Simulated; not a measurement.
Zr3N4: ⁹¹Zr NMR of the central transition

Cell: a Materials Project structure (computed, not necessarily an observed phase), atoms as given.

Space group I-43d (No. 220); a = 6.7752 Å.

| site | Wyckoff | site symmetry | x | y | z |
| --- | --- | --- | --- | --- | --- |
| Zr | 12a | -4.. | 0.0000 | 0.7500 | 0.1250 |
| N | 16c | .3. | 0.3152 | 0.3152 | 0.3152 |

One atom of each set is listed; the run and its k-mesh use a cell of 14 atoms with edges of 5.87, 5.87, 5.87 Å.

Computed with an electronic-structure code: DFT, PBE, plane waves and PAW, scalar-relativistic, 420 eV cutoff, Γ-centred 6×6×6 k-points, Fermi–Dirac smearing 0.02 eV.

⁹¹Zr has I = 5/2 and Q = -176.0 mb (Pyykkö 2018); at 23.5 T its Larmor frequency is ν₀ = 93.4 MHz. Only the quadrupole interaction is simulated: positions count from each site's isotropic chemical shift, and shift anisotropy, dipolar and J coupling are left out.

Q: Simulate the second-order pattern (static powder, Gaussian broadening 40 kHz) of site Zr (8 N at 2.22–2.48 Å).

A: The calculation gives C_Q = -52.5 MHz and η = 0.00, so ν_Q = 7.88 MHz and the centre of gravity lies at -1896 ppm (-177 kHz).

(offset (kHz), height): (-641.9, 2), (-597.3, 82), (-552.7, 100), (-508.1, 63), (-463.5, 51), (-418.9, 44), (-374.4, 40), (-329.8, 38), (-285.2, 36), (-240.6, 35), (-196.0, 33), (-151.4, 33), (-106.9, 32), (-62.3, 32), (-17.7, 31), (26.9, 26), (71.5, 27), (116.1, 29), (160.7, 31), (205.2, 36), (249.8, 44), (294.4, 71), (339.0, 58), (383.6, 2)

An axis of threefold or higher order runs through Zr, so V_zz lies along it and η is zero.

Without spin–orbit coupling (the program notes it for Zr) the gradients can shift by some per cent, and by up to a factor of two, as the program warns.

The run behind this (14 atoms in its input) took 27 s (wall time) on one thread of Arm Neoverse V1. Command: `dft run input.yaml --threads 1 --pin off --max-ram 2560MiB --backend cpu --events-out ev --progress --plain --runs-dir out`. The host was shared, and the program was a development build.
